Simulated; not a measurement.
# Ba-137 nuclear quadrupole resonance in BaCeO3

Cell: a computed structure from the Materials Project (it need not be an observed phase), atoms as given.

Space group R-3c:H (No. 167); a = 6.2869, c = 15.1138 Å, γ = 120.00°.

```csv
site,Wyckoff,site symmetry,x,y,z
Ba,6a,32,0.0000,0.0000,0.2500
Ce,6b,-3.,0.0000,0.0000,0.0000
O,18e,.2,0.2341,0.9008,0.5833
```

One atom of each set is listed; the run and its k-mesh use a cell of 10 atoms with edges of 6.21, 6.21, 6.21 Å.

Computed with an electronic-structure code: DFT, PBE, plane waves and PAW, scalar-relativistic, 420 eV cutoff, Γ-centred 4×4×4 k-points, Fermi–Dirac smearing 0.02 eV.

Ba-137: I = 3/2, Q = 236.0 mb (year-2017 value). Static lattice, zero field.

Question: At which frequencies do the Ba-137 NQR lines lie?

Answer: For I = 3/2 there is one line, ν = (|C_Q|/2)(1 + η²/3)^½.

```json
{"site": "Ba", "atoms": "2", "V_zz (10²¹ V/m²)": "7.58", "C_Q (MHz)": "43.3", "η": "0.00", "line frequencies (MHz)": "21.6"}
```

Question: And for ¹³⁵Ba (I = 3/2, Q = 153.0 mb) on Ba?

Answer: C_Q scales with Q to 28.1 MHz, with lines at 14.0 MHz.

An axis of threefold or higher order runs through Ba, so V_zz lies along it and η is zero.

Without spin–orbit coupling (the program notes it for Ba) the gradients can shift by some per cent, and by up to a factor of two, as the program warns.

The run behind this (10 atoms in its input) needed 11 s on one thread of Arm Neoverse V2. Command: `dft run input.yaml --threads 1 --pin off --max-ram 3072MiB --backend cpu --events-out ev --progress --plain --runs-dir out`. The host was shared with other jobs. The program was a development build.
